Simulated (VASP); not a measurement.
# BiBrO: relaxation of cell and atoms with PBEsol

BiBrO:

```
Bi Br O
1.0
     3.91600    0.00000    0.00000
     0.00000    3.91600    0.00000
     0.00000    0.00000    8.07700
Bi Br O
2 2 2
Direct
  0.50000 0.00000 0.84600
  0.00000 0.50000 0.15400
  0.50000 0.00000 0.34700
  0.00000 0.50000 0.65300
  0.50000 0.50000 0.00000
  0.00000 0.00000 0.00000
```

| Item | Value |
| --- | --- |
| Program | VASP 6.6.1 |
| Task | relaxation of cell and atoms |
| Functional | PBEsol |
| Potentials or basis | VASP PAW PBE potentials, release 64 (Bi_d, Br, O) |
| Cutoff | 600 eV |
| k mesh | 6 × 6 × 4 |
| Occupations | gaussian, width 0.02 eV |
| Spin | no spin polarisation |
| Ladder | gaps |
| Further INCAR settings | ALGO = Normal; EDIFF = 1e-06; IBRION = 2; EDIFFG = -0.01; NSW = 60; ISIF = 3 |

```yaml
Relaxed_volume: 20.95 Å³/atom
Relaxed_cell: a = 3.907 Å, b = 3.907 Å, c = 8.238 Å, α = 90.00°, β = 90.00°, γ = 90.00°
Space_group_after_relaxing_to_0.05_Å: P4/nmm (No. 129)
Energy_gained_by_relaxing: 1.3 meV/atom
Ionic_steps: 15
Pressure_after_relaxing: 0.0 GPa
Largest_force_after_relaxing: 0.010 eV/Å
Band_gap_on_the_k_mesh: 2.16 eV, indirect (least direct gap 2.33 eV)
```

Forces on the atoms (eV/Å):
```
Bi   0.000  0.000 -0.004
Bi   0.000  0.000  0.004
Br   0.000  0.000 -0.010
Br   0.000  0.000  0.010
O    0.000  0.000  0.000
O    0.000  0.000  0.000
```

Step by step:
```csv
step,energy change (eV),largest force (eV/Å),pressure (GPa),volume (Å³)
1,0.0000,0.2043,0.06,123.86
2,-0.0034,0.0893,-0.23,124.00
3,-0.0035,0.0829,-0.28,124.01
4,-0.0043,0.0362,0.21,123.39
5,-0.0043,0.0451,0.16,123.51
6,-0.0043,0.0477,0.11,123.54
7,-0.0048,0.0388,0.10,123.66
8,-0.0055,0.0186,0.02,124.01
9,-0.0056,0.0169,0.03,124.14
10,-0.0061,0.0165,-0.01,124.39
11,-0.0072,0.0143,-0.06,125.12
12,-0.0071,0.0217,-0.10,126.59
13,-0.0075,0.0132,-0.07,125.79
14,-0.0066,0.0814,0.45,125.37
15,-0.0076,0.0095,0.01,125.72
```

Final structure:
```
CELL_PARAMETERS angstrom
3.90666 0.00000 0.00000
0.00000 3.90666 0.00000
0.00000 0.00000 8.23754
ATOMIC_POSITIONS crystal
Bi 0.50000 0.00000 0.84753
Bi 0.00000 0.50000 0.15247
Br 0.50000 0.00000 0.33973
Br 0.00000 0.50000 0.66027
O 0.50000 0.50000 0.00000
O 0.00000 0.00000 0.00000
```

Levels at points of the mesh, in eV from the valence-band top:
| k point | band 24 | band 25 | band 26 | band 27 | band 28 | band 29 | band 30 | band 31 | band 32 | band 33 |
| --- | --- | --- | --- | --- | --- | --- | --- | --- | --- | --- |
| (0.00, 0.00, 0.00) | -0.97 | -0.97 | -0.82 | -0.82 | -0.67 | 2.35 | 3.20 | 4.98 | 4.98 | 6.66 |
| (0.50, 0.00, 0.00) | -1.00 | -0.53 | -0.53 | -0.10 | -0.10 | 4.32 | 4.32 | 4.89 | 4.89 | 5.48 |
| (0.50, 0.50, 0.00) | -1.19 | -0.89 | -0.89 | -0.77 | -0.77 | 3.39 | 3.39 | 5.08 | 5.08 | 6.35 |
| (0.00, 0.00, 0.50) | -1.16 | -0.91 | -0.53 | -0.53 | -0.17 | 2.16 | 2.53 | 4.82 | 4.82 | 6.74 |
| (0.50, 0.00, 0.50) | -0.83 | -0.53 | -0.53 | -0.08 | -0.08 | 4.16 | 4.16 | 4.93 | 4.93 | 5.37 |
| (0.50, 0.50, 0.50) | -1.81 | -1.06 | -1.06 | -0.89 | -0.89 | 4.01 | 4.01 | 5.30 | 5.30 | 5.74 |

Run time: 6.9 min on 2 MPI ranks on Intel(R) Xeon(R) Platinum 8488C (Sapphire Rapids), with other jobs on the host, peak memory 0.35 GiB a rank.

Caveat: the PAW data sets were made with another functional, which shifts forces and pressure a little; spin-orbit coupling is left out, which as a rule narrows the gap of such compounds by several tenths of an eV. Zero-point motion and thermal expansion aren't in these numbers.
